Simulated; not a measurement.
**SnS: ab initio molecular dynamics**

Method: DFT PBE, scalar-relativistic, plane waves, PAW. The runs took a 420 eV cutoff, a shifted (0.5, 0.5, 0.0 steps) 2×2×1 mesh and Fermi–Dirac smearing (0.02 eV). The mesh is coarse. No spin polarisation.

16 atoms, starting at 1.00 times the perfect crystal's volume (space group Pnma, the cell as given, not relaxed at this level); constant energy, velocities drawn at 200 K, fixed cell; 48 steps of 6 fs. The run is short and not equilibrated. The time step is on the long side.

First frame:

```
Sn S
1.0
     0.00000   -4.05000   -4.24200
     0.00000   -4.05000    4.24200
   -11.32000    0.00000    0.00000
Sn S
8 8
Direct
  0.32595 0.42405 0.87800
  0.82595 0.92405 0.87800
  0.82595 0.42405 0.62200
  0.32595 0.92405 0.62200
  0.17405 0.57595 0.37800
  0.67405 0.07595 0.37800
  0.67405 0.57595 0.12200
  0.17405 0.07595 0.12200
  0.13550 0.61450 0.14930
  0.63550 0.11450 0.14930
  0.63550 0.61450 0.35070
  0.13550 0.11450 0.35070
  0.36450 0.38550 0.64930
  0.86450 0.88550 0.64930
  0.86450 0.38550 0.85070
  0.36450 0.88550 0.85070
```

* Mean temperature over the second half: 250 K
* Mean pressure over the second half (kinetic part included): 1.7 GPa
* Mean potential energy above the perfect crystal (as given, at volume ratio 1; besides heat the difference comes from the crystal's own forces of up to 0.64 eV/Å and pressure of 2.0 GPa; its own run had another smearing, without effect beside its gap): -6 meV/atom
* Drift of the conserved energy over the run: -0.1 meV/atom
* Mean-square drift of S from first to last step (mean shift of all atoms removed): 0.04 Å²
* Mean-square drift of Sn from first to last step (mean shift of all atoms removed): 0.02 Å²

Pair distribution functions g(r), second half of the run, up to half the cell's height:

| r (Å) | S-Sn |
| --- | --- |
| 2.35 | 0.0 |
| 2.45 | 0.2 |
| 2.55 | 2.4 |
| 2.65 | 2.9 |
| 2.75 | 4.3 |
| 2.85 | 4.6 |

Along the run (potential energy from its first value; pressure with the kinetic part):

```
t (fs) T (K)  ΔE_pot (meV/atom) P (GPa)
   0.0    200                0.0      2.1
   6.0    209               -1.1      1.9
  12.0    225               -3.0      1.7
  18.0    243               -5.2      1.4
  24.0    259               -7.2      1.1
  30.0    270               -8.6      0.8
  36.0    273               -9.0      0.5
  42.0    269               -8.5      0.3
  48.0    257               -7.0      0.1
  54.0    241               -5.0      0.0
  60.0    223               -2.9     -0.1
  66.0    209               -1.1     -0.2
  72.0    202               -0.3     -0.3
  78.0    207               -0.8     -0.3
  84.0    224               -2.9     -0.3
  90.0    252               -6.3     -0.2
  96.0    288              -10.7      0.0
 102.0    324              -15.2      0.2
 108.0    352              -18.6      0.6
 114.0    362              -19.8      1.0
 120.0    348              -18.3      1.5
 126.0    313              -13.9      2.1
 132.0    262               -7.6      2.6
 138.0    210               -1.2      3.1
 144.0    172                3.5      3.4
 150.0    158                5.2      3.4
 156.0    169                3.8      3.3
 162.0    197                0.3      2.9
 168.0    227               -3.5      2.5
 174.0    244               -5.6      2.0
 180.0    240               -5.1      1.5
 186.0    217               -2.3      1.1
 192.0    185                1.8      0.8
 198.0    156                5.4      0.5
 204.0    143                7.0      0.4
 210.0    153                5.8      0.4
 216.0    186                1.7      0.4
 222.0    235               -4.3      0.6
 228.0    289              -11.0      0.8
 234.0    335              -16.6      1.0
 240.0    362              -19.9      1.4
 246.0    366              -20.4      1.7
 252.0    352              -18.6      2.0
 258.0    327              -15.5      2.3
 264.0    304              -12.7      2.4
 270.0    292              -11.1      2.4
 276.0    294              -11.4      2.3
 282.0    308              -13.1      2.0
 288.0    328              -15.6      1.7
```

Wall times with 16 atoms in the input: PBE single point, 2.6 s; PBE dynamics run, 73 s. They ran on 4 threads (processor not recorded). Launch command: `dft run input.yaml --threads 4 --pin off --max-ram 5120MiB --backend cpu --events-out ev --progress --plain --runs-dir out`. The times give a sense of scale, and aren't a controlled comparison. The program was a development build.
